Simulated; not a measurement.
**LiRhO$_{2}$: settings compared**

Input:

```yaml
crystal:
  lattice:
    - [3.048367, 0.0, 0.0]
    - [-1.524183, 2.639966, 0.0]
    - [-1.524183, 0.879989, 4.811443]
  atoms:
    - { symbol: Rh, position: [0.0, 0.0, 0.0] }
    - { symbol: Li, position: [0.5, 0.5, 0.5] }
    - { symbol: O, position: [0.25, 0.75, 0.75] }
    - { symbol: O, position: [0.75, 0.25, 0.25] }
  symmetry: { tolerance: 0.0003 }
kpoints:
  mp_grid: { grid: [7, 7, 7], shift: [0, 0, 0] }
magnetization:
  spin_polarized: false
scf:
  occupations: { method: fermi_dirac }
hamiltonian:
  pseudopotentials: { kind: paw }
  xc: pbe
basis:
  ecutwfc: 420
output:
  forces: true
  stress: true
  eigenvalues: true
```

The command:

```bash
dft run input.yaml --threads 1 --pin off --max-ram 2560MiB --backend cpu --events-out ev --progress --plain --runs-dir out
```

Origin of the cell: a database entry, scaled a little.

The smearing width isn't typed, so it takes its default of 0.1 eV.

Output of this run (shortened):

```
SCF iter   1: F=—  HF=-7742.215257 eV  Δρ=2.05e-3  dr2=4.51e-4
SCF iter   2: F=—  HF=-7742.216785 eV  Δρ=9.54e-4  dr2=7.38e-5
SCF iter   3: F=—  HF=-7742.216804 eV  Δρ=2.71e-4  dr2=9.12e-6
SCF iter   4: F=—  HF=-7742.216812 eV  Δρ=4.79e-5  dr2=2.54e-7
SCF iter   5: F=-7742.216812 eV  HF=-7742.216812 eV  Δρ=9.45e-6  dr2=1.14e-8
SCF iter   6: F=-7742.216812 eV  HF=-7742.216812 eV  Δρ=1.92e-6  dr2=7.93e-10
SCF 1 converged in 6 iterations: F = -7742.216812 eV  dr2 = 7.93e-10
SCF converged after 6 iterations
Free energy (F): -7742.216812 eV
Harris-Foulkes:  -7742.216812 eV  (|F-HF|=1.16e-10)
Internal energy: -7742.215510 eV  (E = F + TS)
E sigma→0 (E₀):  -7742.216161 eV
Entropy (-TS):   -0.001302 eV (-0.325 meV/atom)
Fermi energy:    11.890057 eV
--- Per-component energies (eV) ---
  E_band       = -298.109952
  E_kinetic    = 941.096272
  E_local      = -3062.279094  (includes V_loc(G=0)·N_el)
  E_nonlocal   = 419.481551
  E_hartree    = 1118.506591
  E_xc         = -378.525951
  E_vxc        = -478.426173  (∫ρ·V_xc dr)
  E_paw        = -3923.902849  (= ΣΔE_a)
  E_vpaw       = -354.999687  (= ΣTr[D̂ρ^β])
  E_aug_tail   = 0.005422  (compensation charges beyond the density's cutoff)
  E_ewald      = -2856.597453
  E_smearing   = -0.001302  (= −TS)
  Σ components = -7742.216812   (vs F -7742.216812, Δ=0.00e0)
--- Forces (eV/Å), atoms counted from 1 ---
  atom   1  Rh     0.000000     0.000000     0.000000
  atom   2  Li     0.000000     0.000000     0.000000
  atom   3  O      0.000000     0.000000     1.450715
  atom   4  O     -0.000000    -0.000000    -1.450715
  max |Σ_I F_I| component: 2.22e-16 eV/Å
--- Stress (GPa, compression-positive) ---
       -5.618637      -0.000000      -0.000000
       -0.000000      -5.618637      -0.000000
       -0.000000      -0.000000      -9.465347
  P = ⅓ Tr σ = -6.9009 GPa (-69.009 kbar)
```

The same input was run again with these changes:

1. `basis.ecutwfc` 420 → "51.4 Ry"; `scf.convergence.dr2_threshold` default → 1.0e-09; `scf.occupations.method` fermi_dirac → tetrahedron_uncorrected
2. `kpoints.mp_grid.shift` [0, 0, 0] → [0.5, 0.5, 0.5]; `magnetization` { spin_polarized: false } → { spin_polarized: true } (starts: flip); typed moments: none
3. `scf.algorithm` default → density_mixing; `crystal.symmetry` { tolerance: 0.0003 } → { detect: false }
4. `scf.mixing` default → { algorithm: anderson, beta: 0.005, ndim: 1 }; `scf.max_iter` default → 75

```
 run        end  SCF iterations  P (GPa)  max force component (eV/Å)  moment (μB)  ΔE(σ→0) (meV/atom)
base  converged               6    -6.90                       1.451            –                   0
   1  converged               8    -6.94                       1.453            –               -5.01
   2  converged              13    -6.90                       1.450         0.00                0.03
   3  converged               6    -6.90                       1.451            –                0.00
   4  converged              36    -6.90                       1.451            –                0.00
```

Energies are compared only where functional, datasets, charge and starting cell are the same.

Run 2: spin is on but no moment was typed; the k mesh keeps only part of the crystal's symmetry.

The base run took 1.7 s on 1 thread of Arm Neoverse V2 (shared host), peak memory 0.32 GiB, from the program's own first density.
